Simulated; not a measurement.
A plane-wave DFT run (scalar-relativistic PAW potentials unless the input names others): input and command.

```yaml
crystal:
  lattice:
    - [0.0547465052, 3.6386886413, 3.6651835119]
    - [3.5721825725, -0.0268533938, 3.7467834109]
    - [3.4858143139, 3.6339202817, 0.0595148648]
  atoms:
    - { symbol: Ca, position: [0.746506503, 0.7550833519, 0.7543944148] }
    - { symbol: Ca, position: [0.2362686742, 0.248167483, 0.2559019877] }
    - { symbol: Si, position: [0.017227612, -0.0032508349, -0.0102964025] }
basis:
  ecutwfc: "700 eV"
kpoints:
  mp_grid: { grid: [8, 8, 8] }
hamiltonian:
  xc: pbesol
scf:
  occupations: { method: gaussian, width: 0.05 }
output:
  forces: true
  eigenvalues: true
  stress: true
```

```bash
dft run input.yaml --threads 1 --pin off --max-ram 1331MiB --backend cpu --events-out ev --progress --plain --runs-dir out
```

Abridged log:
```
Basis set: ecut = 700 eV, 3925 PW (Γ), exchange–correlation on 90×90×90 points (8 copies of the dense FFT grid, shifted against one another)
Bands: 16, of which v1, the nominal top of the filled ones, is band 12 counted from 1 (11 counted from 0)
Symmetry: 1 space group operations
k-points: 260 of 512 (time reversal used)
SCF iter   1: F=—  HF=-4210.243083 eV  |F-HF|=—  |Δ(HF+E_count)|=         —  Δρ=3.26e-3  dr2=1.90e-2  ethr=1.77e-3  ⟨swp⟩=7.0  Hψ=26042  notcnv=0
SCF iter   2: F=—  HF=-4210.238781 eV  |F-HF|=—  |Δ(HF+E_count)|=   4.30e-3  Δρ=1.19e-3  dr2=1.34e-3  ethr=7.93e-5  ⟨swp⟩=2.0  Hψ=8309  notcnv=0
SCF iter   3: F=—  HF=-4210.238654 eV  |F-HF|=—  |Δ(HF+E_count)|=   1.26e-4  Δρ=5.54e-4  dr2=2.75e-4  ethr=5.59e-6  ⟨swp⟩=3.0  Hψ=7230  notcnv=0
SCF iter   4: F=—  HF=-4210.238681 eV  |F-HF|=—  |Δ(HF+E_count)|=   2.70e-5  Δρ=2.18e-4  dr2=3.31e-5  ethr=1.15e-6  ⟨swp⟩=2.0  Hψ=5063  notcnv=0
SCF iter   5: F=—  HF=-4210.238670 eV  |F-HF|=—  |Δ(HF+E_count)|=   1.16e-5  Δρ=3.32e-5  dr2=1.00e-6  ethr=1.38e-7  ⟨swp⟩=2.2  Hψ=5114  notcnv=0
SCF iter   6: F=-4210.238670 eV  HF=-4210.238670 eV  |F-HF|=8.63e-9  |Δ(HF+E_count)|=   2.36e-7  Δρ=5.09e-6  dr2=1.92e-8  ethr=4.17e-10  ⟨swp⟩=6.2  Hψ=21455  notcnv=0
SCF 1 converged in 6 iterations: F = -4210.238670 eV  dr2 = 1.92e-8
SCF converged after 6 iterations
Free energy (F): -4210.238670 eV
Harris-Foulkes:  -4210.238670 eV  (|F-HF|=8.63e-9)
Internal energy: -4210.238670 eV  (E = F + TS)
E sigma→0 (E₀):  -4210.238670 eV
Fermi energy:    5.159083 eV
--- Forces (eV/Å), atoms counted from 1 ---
  atom   1  Ca    -0.17995974     0.04676589     0.00807754
  atom   2  Ca    -0.03964325     0.06405695     0.26562500
  atom   3  Si     0.21959730    -0.11081828    -0.27369124
--- Stress (GPa, compression-positive) ---
        0.237885       0.202469      -0.729363
        0.202469      -2.409284       0.118527
       -0.729363       0.118527      -2.944005
  P = ⅓ Tr σ = -1.7051 GPa (-17.051 kbar)
```

Apart from outputs and empty bands, the input differs from a reference run on usual settings in basis.ecutwfc: 420 → "700 eV". The reference, at the same geometry (not necessarily relaxed), gave pressure -1.70 GPa, largest force 0.368 eV/Å, gap on the mesh 0.38 eV. This run converged in 6 SCF iterations (reference: 6) with an energy at zero smearing 0.17 meV/atom below the reference's, pressure -1.71 GPa, largest force 0.368 eV/Å, gap on the mesh 0.38 eV.

Timing: of two timed runs behind this (inputs of 3 atoms), the shorter needed 12 s of wall time and the longer 22 s, on one thread (processor not recorded). For example: PBEsol single point, 12 s. The program was a development build.
